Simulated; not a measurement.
Runs of the program on CuO. The structure is monoclinic, space group Cc (No. 9). The conventional cell has a = 4.689 Å, b = 3.427 Å, c = 5.132 Å, α = 90.00°, β = 99.65°, γ = 90.00°. Around Cu (site symmetry 1) lie 4 O at 1.91 to 2.02 Å. Around O (site symmetry 1) lie 4 Cu at 1.91 to 2.02 Å.

```csv
level,U,hubbard projectors,double counting,gap on the mesh (eV),pressure (GPa),largest force (eV/Å)
PBE+U,Cu d U = 8 eV,ortho-atomic (the default),fll (the default),none,10.2,(c)
PBE+U,Cu d U = 3 eV,ortho-atomic (the default),fll (the default),none,7.0,0.81
PBE+U,Cu d U = 2 eV,ortho-atomic (the default),fll (the default),none,6.5,0.79
PBE+U,Cu d U = 6 eV,ortho-atomic (the default),fll (the default),none,8.8,0.85
PBE+U,Cu d U = 1 eV,ortho-atomic (the default),fll (the default),none,6.1,0.78
PBE+U,Cu d U = 4 eV,ortho-atomic (the default),fll (the default),none,(a),(b)
PBE,-,-,-,none,(d),0.76
PBE+U,Cu d U = 5 eV,ortho-atomic (the default),fll (the default),none,8.1,0.83
```

Alike in all rows: task band structure; potentials or basis built-in PAW; no spin polarisation; cell as given; k mesh 10 × 10 × 5; cutoff (eV) 420; smearing fermi-dirac 0.05 eV.

**Question.** Fill in the values left out.

**Answer.** (a) 7.5; (b) 0.82; (c) 0.87; (d) 5.7.

Caveats: the run has no spin polarisation; U without spin polarisation on a metal has little footing (some runs); semilocal functionals often make such compounds metallic where correlation or magnetic order opens a gap, which also shifts bond lengths (some runs).

A gap of «none» marks a metal or a gap under the smearing width.

Wall time of the runs with 4 atoms in the input: PBE+U band structure (7 runs), 19 to 24 s each; PBE band structure, 21 s. They ran on 2 threads of Arm Neoverse V1. Launch command: `dft run input.yaml --threads 2 --pin off --max-ram 5632MiB --backend cpu --events-out ev --progress --plain --runs-dir out`. Each time covers all that its run computed. The hosts were shared, and the program was a development build.
